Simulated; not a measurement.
# Cu₂WS₄: a line through an energy map, part 2 of 2

Aim: follow the energy of Cu2WS4 (P-42m, No. 111; 7 atoms in the cell) along one coordinate, shift of S4 along [-1 1 0], with the other held at volume per atom at fixed shape = 21.78 Å³.

DFT PBE+D3(BJ), scalar-relativistic, plane waves, PAW. Earlier steps stand in the parts before.

### 9 The run at (0.202 Å, 21.78 Å³)

input.yaml reads:

```yaml
crystal:
  lattice:
    - [5.4499408175, 0.0, 0.0]
    - [0.0, 5.4499408175, 0.0]
    - [0.0, 0.0, 5.1327770754]
  atoms:
    - { symbol: Cu, position: [0.0, 0.5, 0.0] }
    - { symbol: Cu, position: [0.5, 0.0, 0.0] }
    - { symbol: W, position: [0.0, 0.0, 0.0] }
    - { symbol: S, position: [0.2139068427, 0.7860931573, 0.2564612487] }
    - { symbol: S, position: [0.7860931573, 0.7860931573, 0.7435387513] }
    - { symbol: S, position: [0.2139068427, 0.2139068427, 0.7435387513] }
    - { symbol: S, position: [0.7860931573, 0.2139068427, 0.2564612487] }
basis:
  ecutwfc: 520.0
kpoints:
  mp_grid: { grid: [6, 6, 6] }
hamiltonian:
  xc: pbe
  dispersion: d3bj
scf:
  occupations: { method: gaussian, width: 0.05 }
output:
  forces: true
  stress: true
  eigenvalues: true
  write_density: true
  write_potential: true
  elf: true
  volumetric_format: npy
```

On the command line:

```sh
> dft run input.yaml --threads 4 --pin off --max-ram 8192MiB --backend cpu --events-out ev --progress --plain --runs-dir out
```

The log of the run:

```text
[... 37 lines left out ...]
SCF 1 converged in 9 iterations: F = -27247.654763 eV  dr2 = 1.51e-8
SCF converged after 9 iterations
Free energy (F): -27247.654763 eV
Harris-Foulkes:  -27247.654763 eV  (|F-HF|=1.66e-9)
Internal energy: -27247.654763 eV  (E = F + TS)
E sigma→0 (E₀):  -27247.654763 eV
Fermi energy:    7.519475 eV
--- Per-component energies (eV) ---
  E_band       = -1385.059619
  E_kinetic    = 1487.428555
  E_local      = -15556.417043  (includes V_loc(G=0)·N_el)
  E_nonlocal   = 908.233426
  E_hartree    = 6831.137341
  E_xc         = -835.007288
  E_vxc        = -819.958670  (∫ρ·V_xc dr)
  E_paw        = -14299.947999  (= ΣΔE_a)
  E_vpaw       = -1066.632794  (= ΣTr[D̂ρ^β])
  E_aug_tail   = 0.000209  (compensation charges beyond the density's cutoff)
  E_ewald      = -5780.923390
  E_disp       = -2.158574  (pairwise vdW)
  E_smearing   = -0.000000  (= −TS)
  E_closure    = 0.000000  (closes the sum)
  Σ components = -27247.654763   (vs F -27247.654763, Δ=0.00e0)
--- Forces (eV/Å), atoms counted from 1 ---
  atom   1  Cu     0.00000000     0.00000000     0.00000000
  atom   2  Cu    -0.00000000     0.00000000     0.00000000
  atom   3  W      0.00000000     0.00000000     0.00000000
  atom   4  S      2.43997724    -2.43997724     1.90522312
  atom   5  S     -2.43997724    -2.43997724    -1.90522312
  atom   6  S      2.43997724     2.43997724    -1.90522312
  atom   7  S     -2.43997724     2.43997724     1.90522312
  max |Σ_I F_I| component: 1.33e-15 eV/Å
--- Stress (GPa, compression-positive) ---
        8.385687       0.000000       0.000000
        0.000000       8.385687      -0.000000
        0.000000      -0.000000      10.528036
  P = ⅓ Tr σ = 9.0998 GPa (90.998 kbar)
--- Band table (eV; the first three rows and the last of 40) ---
  k-point 0: bands = ["-105.3516", "-105.3516", "-67.3823", "-62.8376", "-62.8376", "-62.7275", "-62.7274", "-62.6535", "-62.6535", "-31.9268", "-31.9268", "-31.8593", "-7.2759", "-5.8218", "-5.8218", "-5.6995", "0.2161", "0.8818", "1.7915", "2.0759", "2.0759", "2.5228", "3.3453", "3.6579", "3.6579", "3.8866", "4.1319", "4.1319", "4.2014", "4.4888", "4.7921", "4.9757", "4.9757", "5.0186", "5.3421", "5.6117", "5.6117", "6.1463", "8.3784", "8.4822", "8.5913", "9.6430", "9.9058", "9.9058", "12.4053", "13.1924"]
  k-point 1: bands = ["-105.3516", "-105.3516", "-67.3823", "-62.8376", "-62.8376", "-62.7275", "-62.7274", "-62.6535", "-62.6535", "-31.9268", "-31.9268", "-31.8594", "-7.2033", "-5.8249", "-5.8249", "-5.7921", "0.2672", "0.9714", "1.8604", "2.0950", "2.0950", "2.3934", "3.2137", "3.6369", "3.6369", "3.9477", "4.0873", "4.1467", "4.1467", "4.5170", "4.7923", "4.8892", "4.8892", "5.0388", "5.2157", "5.7160", "5.7160", "5.9384", "8.5467", "8.5509", "8.6422", "9.8231", "9.8231", "10.0653", "12.6181", "12.8815"]
  k-point 2: bands = ["-105.3516", "-105.3516", "-67.3823", "-62.8376", "-62.8376", "-62.7275", "-62.7274", "-62.6535", "-62.6535", "-31.9268", "-31.9268", "-31.8597", "-7.0208", "-6.0145", "-5.8312", "-5.8312", "0.3800", "1.2062", "2.0306", "2.0987", "2.1369", "2.1369", "2.9680", "3.5892", "3.5892", "3.8090", "4.0410", "4.1741", "4.1741", "4.5537", "4.7564", "4.7564", "4.7930", "5.0046", "5.0658", "5.6128", "5.8975", "5.8975", "8.5790", "8.8431", "8.9654", "9.6487", "9.6487", "10.8105", "12.4149", "13.1957"]
  k-point 39: bands = ["-105.3516", "-105.3516", "-67.3825", "-62.8374", "-62.8374", "-62.7275", "-62.7275", "-62.6536", "-62.6534", "-31.9287", "-31.9287", "-31.8599", "-6.4818", "-6.0634", "-6.0634", "-6.0237", "1.2018", "1.2018", "1.8397", "1.8483", "1.9769", "2.7750", "2.8271", "2.9221", "2.9221", "3.5213", "3.5213", "3.6922", "4.3545", "4.4535", "4.4535", "4.5876", "4.6309", "4.6309", "4.9008", "6.5911", "6.5911", "6.7534", "9.1757", "9.4656", "10.0304", "10.0489", "10.0489", "11.2456", "11.2456", "12.0292"]
```

Wall time 11 s (4 threads of Arm Neoverse V2, shared host); peak memory 0.69 GiB.

Density in a lattice plane of the grid's cell (edges 5.45 and 5.45 Å, at 0.000 of the third edge), which holds Cu and W.

Values in e/Å³, 12 rows by 12 columns:
```
 4.85  3.30  0.71  0.31  0.43  3.53 13.19  3.53  0.43  0.31  0.71  3.30
 1.07  0.71  0.38  0.27  0.23  0.36  0.63  0.36  0.23  0.27  0.38  0.71
 0.33  0.31  0.27  0.21  0.14  0.10  0.11  0.10  0.14  0.21  0.27  0.31
 0.68  0.43  0.23  0.14  0.08  0.04  0.04  0.04  0.08  0.14  0.23  0.43
13.02  3.53  0.36  0.10  0.04  0.02  0.01  0.02  0.04  0.10  0.36  3.53
70.19 13.19  0.63  0.11  0.04  0.01 -0.01  0.01  0.04  0.11  0.63 13.19
13.02  3.53  0.36  0.10  0.04  0.02  0.01  0.02  0.04  0.10  0.36  3.53
 0.68  0.43  0.23  0.14  0.08  0.04  0.04  0.04  0.08  0.14  0.23  0.43
 0.33  0.31  0.27  0.21  0.14  0.10  0.11  0.10  0.14  0.21  0.27  0.31
 1.07  0.71  0.38  0.27  0.23  0.36  0.63  0.36  0.23  0.27  0.38  0.71
 4.85  3.30  0.71  0.31  0.43  3.53 13.19  3.53  0.43  0.31  0.71  3.30
 3.54  4.85  1.07  0.33  0.68 13.02 70.19 13.02  0.68  0.33  1.07  4.85
```
Columns run along the first of these edges and rows up along the second, over one cell in 12 and 12 even steps from the bottom left corner. Atoms in the plane (fractional): Cu at (0.00, 0.50), Cu at (0.50, 0.00), W at (0.00, 0.00).

ELF in the same plane.

Ten even steps from '0' (0.00) to '9' (0.93):
```
357522321236763212322575
776422331123332113322467
443234442111211124443234
122345543211111234554322
233455543211111234555433
222334443210001234443322
111122322100000122322111
322111111000000011111122
763211110000000001111236
984211100000000000111248
763211110000000001111236
322111111000000011111122
111122322100000122322111
222334443210001234443322
233455543211111234555433
122345543211111234554322
443234442111211124443234
776422331123332113322467
357522321236763212322575
026631221248984212213662
```
Columns run along the first of these edges and rows up along the second, over one cell in 24 and 20 even steps from the bottom left corner. Atoms in the plane (fractional): Cu at (0.00, 0.50), Cu at (0.50, 0.00), W at (0.00, 0.00).

Both are smooth fields of the valence electrons: close to the nuclei they are not physical.

Outside the cores ELF peaks at 0.93 beside S, off the lines to its neighbours, 0.9 Å from S.

That is 163 meV/atom from the zero.

### 10 Point (0.269 Å, 21.78 Å³)

input.yaml reads:

```yaml
crystal:
  lattice:
    - [5.4499408175, 0.0, 0.0]
    - [0.0, 5.4499408175, 0.0]
    - [0.0, 0.0, 5.1327770754]
  atoms:
    - { symbol: Cu, position: [0.0, 0.5, 0.0] }
    - { symbol: Cu, position: [0.5, 0.0, 0.0] }
    - { symbol: W, position: [0.0, 0.0, 0.0] }
    - { symbol: S, position: [0.2050600743, 0.7949399257, 0.2564612487] }
    - { symbol: S, position: [0.7949399257, 0.7949399257, 0.7435387513] }
    - { symbol: S, position: [0.2050600743, 0.2050600743, 0.7435387513] }
    - { symbol: S, position: [0.7949399257, 0.2050600743, 0.2564612487] }
basis:
  ecutwfc: 520.0
kpoints:
  mp_grid: { grid: [6, 6, 6] }
hamiltonian:
  xc: pbe
  dispersion: d3bj
scf:
  occupations: { method: gaussian, width: 0.05 }
output:
  forces: true
  stress: true
  eigenvalues: true
```

On the command line:

```sh
> dft run input.yaml --threads 4 --pin off --max-ram 8192MiB --backend cpu --events-out ev --progress --plain --runs-dir out
```

The log of the run (excerpt; [...] marks lines left out):

```text
Warning: RAYON_NUM_THREADS=4 ignored (pool sized by the plan → 4); use --threads N
[...]
[... 5 set-up lines as earlier in the session ...]
[...]
Crystal: 7 atoms, lattice volume = 152.453 Å³
Basis set: ecut = 520 eV, 4119 PW (Γ), exchange–correlation on 90×90×80 points (8 copies of the dense FFT grid, shifted against one another)
Bands: 46, of which v1, the nominal top of the filled ones, is band 38 counted from 1 (37 counted from 0)
[... 2 set-up lines as earlier in the session ...]
k-points: 40 of 216 (time reversal used)
[...]
SCF iter   9: F=-27246.467821 eV  HF=-27246.467821 eV  |F-HF|=5.29e-9  |Δ(HF+E_count)|=   9.91e-8  Δρ=3.22e-6  dr2=1.41e-8  ethr=1.32e-10  ⟨swp⟩=7.5  Hψ=7835  notcnv=0
[...]
SCF converged after 9 iterations
Free energy (F): -27246.467821 eV
[...]
E sigma→0 (E₀):  -27246.467821 eV
Fermi energy:    7.601305 eV
[...]
--- Forces (eV/Å), atoms counted from 1 ---
  atom   1  Cu     0.00000000     0.00000000     0.00000000
  atom   2  Cu    -0.00000000     0.00000000     0.00000000
  atom   3  W      0.00000000     0.00000000     0.00000000
  atom   4  S      3.75151765    -3.75151765     3.19057432
  atom   5  S     -3.75151765    -3.75151765    -3.19057432
  atom   6  S      3.75151765     3.75151765    -3.19057432
  atom   7  S     -3.75151765     3.75151765     3.19057432
[...]
--- Stress (GPa, compression-positive) ---
       13.521069       0.000000       0.000000
        0.000000      13.521069      -0.000000
        0.000000      -0.000000      17.702698
  P = ⅓ Tr σ = 14.9149 GPa (149.149 kbar)
--- Band table (eV; the first three rows and the last of 40) ---
[...]
```

It took 8 s on 4 threads of Arm Neoverse V2, shared host; peak memory 0.68 GiB.

Energy on the map's scale: 332 meV/atom.

### 11 Variant: ecutrho_ratio 4, preconditioner ldos

input.yaml, as its differences from that of step 10:

```diff
@@ -15,2 +15,3 @@
   ecutwfc: 520.0
+  ecutrho_ratio: 4
 kpoints:
@@ -22,5 +23,6 @@
   occupations: { method: gaussian, width: 0.05 }
+  mixing: { preconditioner: ldos }
 output:
   forces: true
+  eigenvalues: true
   stress: true
-  eigenvalues: true
```

On the command line:

```sh
> dft run input.yaml --threads 4 --pin off --max-ram 8192MiB --backend cpu --events-out ev --progress --plain --runs-dir out
```

The log of the run (excerpt; [...] marks lines left out):

```text
Warning: RAYON_NUM_THREADS=4 ignored (pool sized by the plan → 4); use --threads N
[...]
[... 5 set-up lines as earlier in the session ...]
[...]
Crystal: 7 atoms, lattice volume = 152.453 Å³
Basis set: ecut = 520 eV, 4119 PW (Γ), exchange–correlation on 90×90×80 points (8 copies of the dense FFT grid, shifted against one another)
Bands: 46, of which v1, the nominal top of the filled ones, is band 38 counted from 1 (37 counted from 0)
[... 2 set-up lines as earlier in the session ...]
k-points: 40 of 216 (time reversal used)
[...]
SCF iter   8: F=-27246.467821 eV  HF=-27246.467821 eV  |F-HF|=4.37e-8  |Δ(HF+E_count)|=   1.72e-7  Δρ=4.62e-6  dr2=1.99e-8  ethr=1.32e-10  ⟨swp⟩=5.9  Hψ=8106  notcnv=0
[...]
SCF converged after 8 iterations
Free energy (F): -27246.467821 eV
[...]
E sigma→0 (E₀):  -27246.467821 eV
Fermi energy:    7.601295 eV
[...]
--- Forces (eV/Å), atoms counted from 1 ---
  atom   1  Cu     0.00000000     0.00000000     0.00000000
  atom   2  Cu    -0.00000000     0.00000000     0.00000000
  atom   3  W      0.00000000     0.00000000     0.00000000
  atom   4  S      3.75153095    -3.75153095     3.19059623
  atom   5  S     -3.75153095    -3.75153095    -3.19059623
  atom   6  S      3.75153095     3.75153095    -3.19059623
  atom   7  S     -3.75153095     3.75153095     3.19059623
[...]
--- Stress (GPa, compression-positive) ---
       13.521243       0.000000       0.000000
        0.000000      13.521243      -0.000000
        0.000000      -0.000000      17.702742
  P = ⅓ Tr σ = 14.9151 GPa (149.151 kbar)
--- Band table (eV; the first three rows and the last of 40) ---
[...]
```

Run time: 7.5 s. Hardware: 4 threads of Arm Neoverse V2, shared host; peak memory 0.67 GiB.

| run | ending | energy change | pressure (GPa) | gap (eV) | force (eV/Å) | cycles | time |
| --- | --- | --- | --- | --- | --- | --- | --- |
| step 10 | converged | 0 | 14.9 | 1.19 | 6.19 | 9 | 8 s |
| variant | converged | 0.0 meV/atom | 14.9 | 1.19 | 6.19 | 8 | 7.5 s |

With the changed mixing the energy agrees within 0.5 meV/atom. Cost: 8 SCF cycles against 9.

### 12 What came out

The summary covers parts 1 to 2.

```
shift of S4 along [-1 1 0], its symmetry partners moved as symmetry demands (measured in the relaxed cell) (Å)  step  energy (meV/atom)  slope (meV/atom per Å)  pressure (GPa)  band gap on the k-mesh (eV)  largest force on an atom (eV/Å)
                                                                                                        −0.269     3                308                   −1723           −12.1                         0.62                             3.38
                                                                                                        −0.202     4                200                   −1480           −10.7                         0.81                             2.95
                                                                                                        −0.135     5                110                   −1164            −8.8                         0.96                             2.37
                                                                                                        −0.067     6                 45                    −764            −6.4                         1.09                             1.62
                                                                                                         0.000     7                 10                    −265            −3.6                         1.22                             0.68
                                                                                                         0.067     –                 12                     350            −0.1                         1.30                             0.61
                                                                                                         0.135     8                 60                    1097             4.1                         1.26                             2.09
                                                                                                         0.202     9                163                    1998             9.1                         1.22                             3.94
                                                                                                         0.269    10                332                    3072            14.9                         1.19                             6.19
```

Energies count from the relaxed crystal. Rows without a step come from runs not printed here or follow by symmetry. Slopes come from the forces (and the stress, where the cell changes), not from differences of energies.

| run | outcome |
| --- | --- |
| step 11, run with ecutrho_ratio 4, preconditioner ldos (against step 10) | 0.0 meV/atom |

**Reading.** Along the line the energy is lowest at 0.000 Å, 10 meV/atom from the zero. A fit to energies and slopes at the lowest point and its two neighbours puts the minimum at 0.0306 Å, with a curvature of about 9000 meV/atom per Å². The highest point computed, at 0.269 Å, lies 323 meV/atom above the lowest. This is one cut through a surface in two coordinates; the map's lowest point lies off it. With the other coordinates free, the energies away from the reference would be the same or lower. Spin-orbit coupling is left out, which matters for the bands of W.

The gaps are Kohn-Sham values of a semilocal functional, not quasiparticle or optical gaps. Such gaps usually fall short of the measured ones.
